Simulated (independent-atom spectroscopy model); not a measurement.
# Ag₂F: microprobe k-ratios

Material: Ag₂F, density 8.927 g/cm³ (from a cell in the Crystallography Open Database). k-ratios are calculated against notional pure-element standards by Monte Carlo with 8000 tracks; absorption is included, secondary fluorescence is not, and H to Be give no line. Absorption of lines under 1 keV comes from tables that are poor there, so their k-ratios are uncertain by tens of per cent; lines near an edge of the matrix are ill-defined too.

Beam 10 keV at normal incidence, take-off angle 40°.

```
 line  mass share (%)  k-ratio  k / mass fraction  escaping fraction  mean depth (nm)
Ag Lα            91.9    0.891               0.97               0.94               86
 F Kα             8.1   0.0343               0.42               0.28              110
```

Run: 0.34 s of CPU time on 1 thread of Intel(R) Xeon(R) Processor @ 2.60GHz (shared host), peak memory 0.87 GiB. The time includes the standards where they had not yet been cached.
